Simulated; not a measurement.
The system is CaGa2.

```
Ga Ca
1.0
     4.23886    0.00000    0.00000
    -2.11943    3.67096    0.00000
     0.00000    0.00000    4.41641
Ga Ca
2 1
Direct
  0.66667 0.33333 0.50000
  0.33333 0.66667 0.50000
  0.00000 0.00000 0.00000
```

The cell comes from a database or a generator and needn't be the stable form of this composition.

```yaml
Program: an electronic-structure code
Task: relaxation of cell and atoms
Functional: RPBE
Potentials_or_basis: built-in PAW
Cutoff: "420 eV (not typed: the program's choice for these potentials)"
k_mesh: 7 × 7 × 6
Occupations: fermi-dirac, width 0.05 eV
Spin: no spin polarisation
```

At the start: volume 22.91 Å³/atom.

Where does the relaxation end?

It ends after 8 steps and the volume is 24.33 Å³/atom (+6.2 %); space group P6/mmm (No. 191, to 0.05 Å).

Step by step:
```tsv
step	energy change (eV)	largest force (eV/Å)	volume (Å³)
1	0.0000	0.0000	68.72
2	-0.0413	0.0000	72.19
3	-0.0440	0.0000	73.20
4	-0.0441	0.0000	73.29
5	-0.0443	0.0000	73.24
6	-0.0444	0.0000	73.09
7	-0.0444	0.0000	72.99
8	-0.0452	0.0000	72.99
```

Final structure:
```yaml
crystal:
  lattice:
    - [4.34600, 0.00000, 0.00000]
    - [-2.17300, 3.76375, 0.00000]
    - [0.00000, 0.00000, 4.46217]
  atoms:
    - { symbol: Ga, position: [0.66667, 0.33333, 0.50000] }
    - { symbol: Ga, position: [0.33333, 0.66667, 0.50000] }
    - { symbol: Ca, position: [0.00000, 0.00000, 0.00000] }
```

Caveat: the plane-wave basis is chosen anew once the cell has moved, so the energies of steps on either side of that aren't comparable; the PAW data sets come from PBE, with cores solved anew for the run's functional, which leaves a small shift of forces and pressure.

Cost: the RPBE cell relaxation behind this (3 atoms in its input) took 8.7 s of wall time on 2 threads of Intel Xeon Platinum 8488C (Sapphire Rapids), with a peak memory of 0.44 GiB. The command was `dft run input.yaml --threads 2 --pin off --max-ram 5632MiB --backend cpu --events-out ev --progress --plain --runs-dir out`. The host was shared, and the program was a development build.
